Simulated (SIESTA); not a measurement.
BAs:

```xyz
2
Lattice="0.0000 2.3885 2.3885 2.3885 0.0000 2.3885 2.3885 2.3885 0.0000" Properties=species:S:1:pos:R:3 pbc="T T T"
As    3.5827    3.5827    3.5827
B     0.0000    0.0000    0.0000
```

Program: SIESTA 5.4.2. Alike in all runs: no spin polarisation; cell as given; smearing fermi-dirac 0.05 eV; grid cutoff 500 Ry; energy shift 0.002 Ry.

Task: Order these runs on this cell by their pressure, lowest first.
A. level BLYP; potentials or basis PseudoDojo 0.4 standard (PBE files), DZP (energy shift 0.002 Ry); k mesh 10 × 10 × 10
B. level AM05; potentials or basis PseudoDojo 0.4 standard (PBEsol files), DZP (energy shift 0.002 Ry); k mesh 10 × 10 × 10
C. level PBE; potentials or basis PseudoDojo 0.4 standard (PBE files), DZP (energy shift 0.002 Ry); k mesh 8 × 8 × 8; broadening (eV) 0.3 eV; window to (eV) 30 eV; polarisation polarized; direction 0.0 0.0 1.0; optical mesh offset true
D. level RPBE; potentials or basis PseudoDojo 0.4 standard (PBE files), DZP (energy shift 0.002 Ry); k mesh 10 × 10 × 10
E. level PBE; potentials or basis PseudoDojo 0.4 standard (PBE files), TZDP (energy shift 0.002 Ry); k mesh 10 × 10 × 10

Result: B (3.1 GPa), E (4.9 GPa), C (6.8 GPa), D (9.1 GPa), A (12.2 GPa).

Caveats: semicore shells carry a single zeta, which can move pressures by several GPa and volumes by a few percent; the basis of atomic orbitals isn't converged, which shifts pressures, moduli and gaps; the potentials were made for another functional, which shifts forces and pressure (some runs); the basis holds too few empty states to meet the f-sum rule, so the spectrum is short of weight at high energy (some runs); the run breaks the cell's symmetry a little (some runs).

Not every run made on this cell is shown here.

Timing: 5 timed runs behind this (inputs of 2 atoms) took 38 s to 2.2 min of wall time each (median 56 s), on one thread of various AMD EPYC, Arm Neoverse and Intel Xeon processors. Among them: AM05 band structure, 38 s; RPBE band structure, 56 s; BLYP band structure, 61 s; PBE band structure, 2.2 min. Launch command of the longest: `siesta < BAs.fdf > BAs.out 2>&1`. This isn't a like-for-like benchmark. The hosts were shared, so the times are rough.
